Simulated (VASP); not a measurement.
# Sr3SnO (Pm-3m) in VASP: notebook

Aim: see how the results for Sr3SnO move with the level of theory and the settings. Levels: PBE, BLYP. Tasks: single point.

All numbers are computed with VASP 6.6.1; they aren't measurements. Logs are shortened: lines on timing, memory, paths and dates and some standing lists are left out, and cuts for length are marked.

## Step 1: The structure

The structure is cubic, space group Pm-3m (No. 221). The conventional cell has a = 5.120 Å, b = 5.120 Å, c = 5.120 Å, α = 90.00°, β = 90.00°, γ = 90.00°. Sn (site symmetry m-3m) has 12 Sr at 3.62 Å as nearest neighbours. Sr (site symmetry 4/mmm) is surrounded by 2 O at 2.56 Å. O (site symmetry m-3m) has 6 Sr at 2.56 Å as nearest neighbours.

## Step 2: Single point, PBE

Input file INCAR:

```
PREC = Accurate
ENCUT = 520
EDIFF = 1E-7
ISMEAR = -1
SIGMA = 0.05
LREAL = False
LASPH = True
NELM = 100
ALGO = Normal
ISIF = 2
LWAVE = False
LCHARG = False
GGA = PE
NBANDS = 33
```

Input file KPOINTS:

```
regular mesh
0
Gamma
  5 5 5
```

Input file POSCAR:

```
Sr3SnO
1.0
    5.1200000000      0.0000000000      0.0000000000
    0.0000000000      5.1200000000      0.0000000000
    0.0000000000      0.0000000000      5.1200000000
Sn Sr O
1 3 1
Direct
    0.0000000000      0.0000000000      0.0000000000
    0.5000000000      0.5000000000      0.0000000000
    0.5000000000      0.0000000000      0.5000000000
    0.0000000000      0.5000000000      0.5000000000
    0.5000000000      0.5000000000      0.5000000000
```

Potentials or basis: VASP PAW PBE potentials, release 64 (Sn_d, Sr_sv, O).

Command:

```sh
$ cat potpaw_PBE.64/Sn_d/POTCAR potpaw_PBE.64/Sr_sv/POTCAR potpaw_PBE.64/O/POTCAR > POTCAR
$ mpirun -np 1 vasp_std > vasp.out
```

OUTCAR:

```text
PREC = Accurate
   ENCUT = 520
   EDIFF = 1E-7
   ISMEAR = -1
   LREAL = False
   LASPH = True
   NELM = 100
   ISIF = 2
   GGA = PE

 ion  position               nearest neighbor table
   1  0.000  0.000  0.000-   2 3.62   3 3.62   4 3.62   3 3.62   4 3.62   2 3.62   4 3.62   4 3.62
                             2 3.62   3 3.62   3 3.62   2 3.62
   2  0.500  0.500  0.000-   5 2.56   5 2.56   4 3.62   1 3.62   3 3.62   4 3.62   3 3.62   1 3.62
                             3 3.62   3 3.62   1 3.62   4 3.62   4 3.62   1 3.62
   3  0.500  0.000  0.500-   5 2.56   5 2.56   4 3.62   1 3.62   1 3.62   2 3.62   2 3.62   4 3.62
                             2 3.62   2 3.62   1 3.62   4 3.62   1 3.62   4 3.62
   4  0.000  0.500  0.500-   5 2.56   5 2.56   3 3.62   1 3.62   1 3.62   2 3.62   1 3.62   3 3.62
                             1 3.62   2 3.62   3 3.62   2 3.62   2 3.62   3 3.62
   5  0.500  0.500  0.500-   2 2.56   3 2.56   4 2.56   2 2.56   3 2.56   4 2.56

  LATTYP: Found a simple cubic cell.
 ALAT       =     5.1200000000

  Lattice vectors:

 A1 = (   5.1200000000,   0.0000000000,   0.0000000000)
 A2 = (   0.0000000000,   5.1200000000,   0.0000000000)
 A3 = (   0.0000000000,   0.0000000000,   5.1200000000)

Analysis of symmetry for initial positions (statically):
=====================================================================
 Subroutine PRICEL returns:
 Original cell was already a primitive cell.

 Routine SETGRP: Setting up the symmetry group for a
 simple cubic supercell.

 Subroutine GETGRP returns: Found 48 space group operations
 (whereof 48 operations were pure point group operations)
 out of a pool of 48 trial point group operations.

The static configuration has the point symmetry O_h .

Analysis of symmetry for dynamics (positions and initial velocities):
=====================================================================
 Subroutine PRICEL returns:
 Original cell was already a primitive cell.

 Routine SETGRP: Setting up the symmetry group for a
 simple cubic supercell.

 Subroutine GETGRP returns: Found 48 space group operations
 (whereof 48 operations were pure point group operations)
 out of a pool of 48 trial point group operations.

The dynamic configuration has the point symmetry O_h .

 Subroutine INISYM returns: Found 48 space group operations
 (whereof 48 operations are pure point group operations),
 and found     1 'primitive' translations

----------------------------------------------------------------------------------------

                                     Primitive cell

  volume of cell :     134.2177

  direct lattice vectors                    reciprocal lattice vectors
     5.120000000  0.000000000  0.000000000     0.195312500  0.000000000  0.000000000
     0.000000000  5.120000000  0.000000000     0.000000000  0.195312500  0.000000000
     0.000000000  0.000000000  5.120000000     0.000000000  0.000000000  0.195312500

  length of vectors
     5.120000000  5.120000000  5.120000000     0.195312500  0.195312500  0.195312500

  position of ions in fractional coordinates (direct lattice)
     0.000000000  0.000000000  0.000000000
     0.500000000  0.500000000  0.000000000
     0.500000000  0.000000000  0.500000000
     0.000000000  0.500000000  0.500000000
     0.500000000  0.500000000  0.500000000

  ion indices of the primitive-cell ions
   primitive index   ion index
                 1           1
                 2           2
                 3           3
                 4           4
                 5           5

----------------------------------------------------------------------------------------

 KPOINTS: regular mesh

Automatic generation of k-mesh.
 Grid dimensions read from file:
 generate k-points for:    5    5    5

 Generating k-lattice:

  Cartesian coordinates                     Fractional coordinates (reciprocal lattice)
     0.039062500  0.000000000  0.000000000     0.200000000  0.000000000  0.000000000
     0.000000000  0.039062500  0.000000000     0.000000000  0.200000000  0.000000000
     0.000000000  0.000000000  0.039062500     0.000000000  0.000000000  0.200000000

  Length of vectors
     0.039062500  0.039062500  0.039062500

  Shift w.r.t. Gamma in fractional coordinates (k-lattice)
     0.000000000  0.000000000  0.000000000

 Subroutine IBZKPT returns following result:
 ===========================================

 Found     10 irreducible k-points:

 Following reciprocal coordinates:
            Coordinates               Weight
  0.000000  0.000000  0.000000      1.000000
  0.200000  0.000000  0.000000      6.000000
  0.400000  0.000000  0.000000      6.000000
  0.200000  0.200000  0.000000     12.000000
  0.400000  0.200000  0.000000     24.000000
  0.400000  0.400000  0.000000     12.000000
  0.200000  0.200000  0.200000      8.000000
  0.400000  0.200000  0.200000     24.000000
  0.400000  0.400000  0.200000     24.000000
  0.400000  0.400000  0.400000      8.000000
   k-points           NKPTS =     10   k-points in BZ     NKDIM =     10   number of bands    NBANDS=     33
   number of dos      NEDOS =    301   number of ions     NIONS =      5
   total plane-waves  NPLWV =  64000
   dimension x,y,z NGX =    40 NGY =   40 NGZ =   40
   dimension x,y,z NGXF=    80 NGYF=   80 NGZF=   80
   ions per type =               1   3   1
   NGX,Y,Z   is equivalent  to a cutoff of  12.99, 12.99, 12.99 a.u.
   NGXF,Y,Z  is equivalent  to a cutoff of  25.98, 25.98, 25.98 a.u.
 SYSTEM =  unknown system
   PREC   = accura    normal or accurate (medium, high low for compatibility)
   ISTART =      0    job   : 0-new  1-cont  2-samecut
   ICHARG =      2    charge: 1-file 2-atom 10-const
   ISPIN  =      1    spin polarized calculation?
   LNONCOLLINEAR =      F non collinear calculations
   LSORBIT =      F    spin-orbit coupling
   LASPH  =      T    aspherical Exc in radial PAW
   ENCUT  =  520.0 eV  38.22 Ry    6.18 a.u.   9.52  9.52  9.52*2*pi/ulx,y,z
   NELM   =    100;   NELMIN=  2; NELMDL= -5     # of ELM steps
   EDIFF  = 0.1E-06   stopping-criterion for ELM
   LREAL  =      F    real-space projection
   EDIFFG = 0.1E-05   stopping-criterion for IOM
   NSW    =      0    number of steps for IOM
   IBRION =     -1    ionic relax: 0-MD 1-quasi-New 2-CG
   NFREE  =      0    steps in history (QN), initial steepest desc. (CG)
   ISIF   =      2    stress and relaxation
   ISYM   =      2    0-nonsym 1-usesym 2-fastsym
   POTIM  = 0.5000    time-step for ionic-motion
   TEBEG  =    0.0;   TEEND  =   0.0 temperature during run
   PSTRESS=    0.0 pullay stress
   NELECT =      50.0000    total number of electrons
   NUPDOWN=      -1.0000    fix difference up-down
   EMIN   =  10.00;   EMAX   =-10.00  energy-range for DOS
   EFERMI =   0.00;   METHOD = LEGACY
   ISMEAR =    -1;   SIGMA  =   0.05  broadening in eV -4-tet -1-fermi 0-gaus
   EFERMI_NEDOS =   21; number of points for ismear=-14 and -15
   IALGO  =     38    algorithm
   IMIX   =      4    mixing-type and parameters
     AMIX     =   0.40;   BMIX     =  1.00
     AMIX_MAG =   1.60;   BMIX_MAG =  1.00
  volume/ion in A,a.u.               =      26.84       181.15
  Fermi-wavevector in a.u.,A,eV,Ry     =   1.177954  2.226010 18.879102  1.387575
  Thomas-Fermi vector in A             =   2.314291
   LORBIT       =      0    0 simple, 1 ext, 2 COOP (PROOUT), +10 PAW based schemes
   GGA     = PE    functional components
   LHFCALC =     F    Hartree Fock is set to
   AEXX    =    0.0000 exact exchange contribution
   IVDW    =     0    specifies the selected vdW correction
   LEPSILON=     F    determine dielectric tensor
   LRPA    =     F    only Hartree local field effects (RPA)
 non-spin polarized calculation
  energy-cutoff  :      520.00
  volume of cell :      134.22
 maximum number of plane-waves:      3695
 NGX is ok and might be reduce to    40
   NGX = 19   NGY = 19   NGZ = 19

 number of electron      50.0000010 magnetization

 Free energy of the ion-electron system (eV)
  ---------------------------------------------------
  ext. energy  EPLUGINS =         0.00000000
  ---------------------------------------------------
  free energy    TOTEN  =       -21.22589643 eV

  energy without entropy =      -21.22329567  energy(sigma->0) =      -21.22459605

 E-fermi :   4.4733     XC(G=0):  -9.3470

 val. band max:        4.2738011400   @ k =   0.0000   0.0000   0.0000
 cond. band min:       4.5407487852   @ k =   0.0000   0.0000   0.0000
 fundamental gap:      0.2669476451
 Fermi energy:         4.4733463351

 k-point     1 :       0.0000    0.0000    0.0000
  band No.  band energies     occupation
      1     -31.4933      2.00000
      2     -31.3663      2.00000
      3     -31.3663      2.00000
      4     -16.0227      2.00000
      5     -16.0227      2.00000
      6     -16.0227      2.00000
[... 25 lines left out ...]
     32       8.4746      0.00000
     33       8.5224      0.00000

 k-point     2 :       0.2000    0.0000    0.0000
  band No.  band energies     occupation
      1     -31.4826      2.00000
      2     -31.3766      2.00000
      3     -31.3661      2.00000
      4     -16.0243      2.00000
      5     -16.0243      2.00000
      6     -16.0226      2.00000
[... 25 lines left out ...]
     32       8.0322      0.00000
     33       8.7725      0.00000

 k-point     3 :       0.4000    0.0000    0.0000
  band No.  band energies     occupation
      1     -31.4578      2.00000
      2     -31.4007      2.00000
      3     -31.3659      2.00000
      4     -16.0269      2.00000
      5     -16.0269      2.00000
      6     -16.0226      2.00000
[... 25 lines left out ...]
     32       7.4253      0.00000
     33       8.5728      0.00000

 k-point     4 :       0.2000    0.2000    0.0000
  band No.  band energies     occupation
      1     -31.4726      2.00000
      2     -31.3804      2.00000
      3     -31.3717      2.00000
      4     -16.0251      2.00000
      5     -16.0243      2.00000
      6     -16.0241      2.00000
[... 25 lines left out ...]
     32       8.1160      0.00000
     33       8.7548      0.00000

 k-point     5 :       0.4000    0.2000    0.0000
  band No.  band energies     occupation
      1     -31.4493      2.00000
      2     -31.4007      2.00000
      3     -31.3737      2.00000
      4     -16.0268      2.00000
      5     -16.0260      2.00000
      6     -16.0241      2.00000
[... 25 lines left out ...]
     32       7.8308      0.00000
     33       8.2001      0.00000

 k-point     6 :       0.4000    0.4000    0.0000
  band No.  band energies     occupation
      1     -31.4284      2.00000
      2     -31.4030      2.00000
      3     -31.3911      2.00000
      4     -16.0266      2.00000
      5     -16.0265      2.00000
      6     -16.0245      2.00000
[... 25 lines left out ...]
     32       7.9238      0.00000
     33       8.4355      0.00000

 k-point     7 :       0.2000    0.2000    0.2000
  band No.  band energies     occupation
      1     -31.4636      2.00000
      2     -31.3802      2.00000
      3     -31.3802      2.00000
      4     -16.0252      2.00000
      5     -16.0248      2.00000
      6     -16.0248      2.00000
[... 25 lines left out ...]
     32       8.5635      0.00000
     33       8.5665      0.00000

 k-point     8 :       0.4000    0.2000    0.2000
  band No.  band energies     occupation
      1     -31.4422      2.00000
      2     -31.4007      2.00000
      3     -31.3800      2.00000
      4     -16.0261      2.00000
      5     -16.0256      2.00000
      6     -16.0247      2.00000
[... 25 lines left out ...]
     32       8.3587      0.00000
     33       8.3623      0.00000

 k-point     9 :       0.4000    0.4000    0.2000
  band No.  band energies     occupation
      1     -31.4245      2.00000
      2     -31.4029      2.00000
      3     -31.3942      2.00000
      4     -16.0256      2.00000
      5     -16.0255      2.00000
      6     -16.0242      2.00000
[... 25 lines left out ...]
     32       8.0135      0.00000
     33       8.2502      0.00000

 k-point    10 :       0.4000    0.4000    0.4000
  band No.  band energies     occupation
      1     -31.4148      2.00000
      2     -31.4026      2.00000
      3     -31.4026      2.00000
      4     -16.0240      2.00000
      5     -16.0236      2.00000
      6     -16.0236      2.00000
[... 25 lines left out ...]
     32       8.0704      0.00000
     33       8.9926      0.00000

------------------------ aborting loop because EDIFF is reached ----------------------------------------

  FORCE on cell =-STRESS in cart. coord.  units (eV):
  Direction    XX          YY          ZZ          XY          YZ          ZX
  --------------------------------------------------------------------------------------
  -------------------------------------------------------------------------------------
  Total        1.3733194      1.3733194      1.3733194      0.0000000      0.0000000     -0.0000000
  in kB       16.3935209     16.3935209     16.3935209      0.0000000      0.0000000     -0.0000000
  external PRESSURE =      16.3935209 kB  Pullay stress =       0.0000000 kB

 VOLUME and BASIS-vectors are now :
 -----------------------------------------------------------------------------
  energy-cutoff  :      520.00
  volume of cell :      134.22
      direct lattice vectors                 reciprocal lattice vectors
     5.120000000  0.000000000  0.000000000     0.195312500  0.000000000  0.000000000
     0.000000000  5.120000000  0.000000000     0.000000000  0.195312500  0.000000000
     0.000000000  0.000000000  5.120000000     0.000000000  0.000000000  0.195312500

 POSITION                                       TOTAL-FORCE (eV/Angst)
 -----------------------------------------------------------------------------------
      0.00000      0.00000      0.00000         0.000000      0.000000      0.000000
      2.56000      2.56000      0.00000         0.000000      0.000000      0.000000
      2.56000      0.00000      2.56000         0.000000      0.000000      0.000000
      0.00000      2.56000      2.56000         0.000000      0.000000      0.000000
      2.56000      2.56000      2.56000         0.000000      0.000000      0.000000
 -----------------------------------------------------------------------------------
    total drift:                                0.000000      0.000000     -0.000000

  FREE ENERGIE OF THE ION-ELECTRON SYSTEM (eV)
  ---------------------------------------------------
  free  energy   TOTEN  =       -21.2258964325 eV

  energy  without entropy=      -21.2232956704  energy(sigma->0) =      -21.22459605
```

It took 43 s on 1 thread of Intel Xeon Platinum 8375C at 2.90GHz (Ice Lake), shared host; peak memory 0.25 GiB.

Results:

| Property | Result |
| --- | --- |
| Free energy | -21.2259 eV |
| Pressure | 1.6 GPa |
| Band gap on the k mesh | none (metal or under the smearing width) |

Levels at points of the mesh, in eV from the Fermi level:
```csv
k point,band 21,band 22,band 23,band 24,band 25,band 26,band 27,band 28,band 29,band 30
"(0.00, 0.00, 0.00)",-3.52,-3.52,-0.20,-0.20,0.07,0.07,0.07,0.57,0.57,0.57
```

## Step 3: Single point, BLYP

This run uses another cell than the first one, of 25.77 Å³/atom, 0.960 times its volume.

Input file INCAR:

```
SYSTEM = Sr3SnO
PREC = Accurate
ENCUT = 520
EDIFF = 1E-7
ISMEAR = -1
SIGMA = 0.05
LREAL = .False.
LASPH = .True.
NELM = 100
ALGO = Normal
ISIF = 2
LWAVE = .False.
LCHARG = .False.
GGA = B5
ALDAX = 1.0
AGGAX = 1.0
AGGAC = 1.0
ALDAC = 0.0
NBANDS = 33
```

Input file KPOINTS:

```
regular mesh
0
Gamma
  5 5 5
  0 0 0
```

Changes to POSCAR since step 2:

```diff
@@ -2,5 +2,5 @@
 1.0
-    5.1200000000      0.0000000000      0.0000000000
-    0.0000000000      5.1200000000      0.0000000000
-    0.0000000000      0.0000000000      5.1200000000
+    5.0508023282      0.0000000000      0.0000000000
+    0.0000000000      5.0508023282      0.0000000000
+    0.0000000000      0.0000000000      5.0508023282
 Sn Sr O
```

Potentials or basis: VASP PAW PBE potentials, release 64 (Sn_d, Sr_sv, O).

Command:

```sh
$ cat potpaw_PBE.64/Sn_d/POTCAR potpaw_PBE.64/Sr_sv/POTCAR potpaw_PBE.64/O/POTCAR > POTCAR
$ mpirun -np 1 vasp_std > vasp.out
```

Run time: 77 s. Hardware: 1 thread of Intel Xeon Platinum 8488C (Sapphire Rapids), shared host; peak memory 0.24 GiB.

It converged, with:

```
Free energy            : -18.3698 eV
Pressure               : 5.9 GPa
Band gap on the k mesh : none (metal or under the smearing width)
```

Levels at points of the mesh, in eV from the Fermi level:
```tsv
k point	band 21	band 22	band 23	band 24	band 25	band 26	band 27	band 28	band 29	band 30
(0.00, 0.00, 0.00)	-3.72	-3.72	-0.20	-0.20	0.06	0.06	0.06	0.46	0.46	0.46
```

Caveat: the PAW data sets were made with another functional, which shifts forces and pressure a little.
